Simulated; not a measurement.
Runs of the program on RhPb. The structure is hexagonal, space group P6/mmm (No. 191). The conventional cell has a = 5.678 Å, b = 5.678 Å, c = 4.428 Å, α = 90.00°, β = 90.00°, γ = 120.00°. Pb (site symmetry 6/mmm) is surrounded by 6 Rh at 2.84 Å. Around Pb (site symmetry -6m2) lie 6 Rh at 2.75 Å. Rh (site symmetry mmm) has 6 Pb at 2.75 to 2.84 Å and 4 Rh at 2.84 Å as nearest neighbours.

```csv
level,cutoff (eV),gap on the mesh (eV),pressure (GPa),relaxed volume (Å³/atom)
RPBE,420,none,0.0,22.15
revPBE,420,none,0.0,21.98
BLYP,420,none,0.0,(b)
PBEsol,420,none,0.0,(a)
r2SCAN,500,none,0.0,20.96
```

Alike in all rows: task relaxation of cell and atoms; potentials or basis built-in PAW; no spin polarisation; cell relaxed; k mesh 6 × 6 × 6; smearing fermi-dirac 0.05 eV.

Estimate the missing entries.

(a) 20.57; (b) 23.07.

Caveats: the plane-wave basis is chosen anew once the cell has moved, so the energies of steps on either side of that aren't comparable; the PAW data sets come from PBE, with cores solved anew for the run's functional, which leaves a small shift of forces and pressure.

A k mesh can miss the band edges, and the runs leave out spin-orbit coupling on Pb, Rh.

A gap of «none» marks a metal or a gap under the smearing width.

Runs at the PBE level aren't shown here.

Wall time of the runs with 6 atoms in the input: PBEsol cell relaxation, 36 s; BLYP cell relaxation, 38 s; revPBE cell relaxation, 46 s; RPBE cell relaxation, 50 s; r2SCAN cell relaxation, 80 s. They ran on 2 threads of Arm Neoverse V2. This isn't a like-for-like benchmark. The hosts were shared with other jobs. The program was a development build.
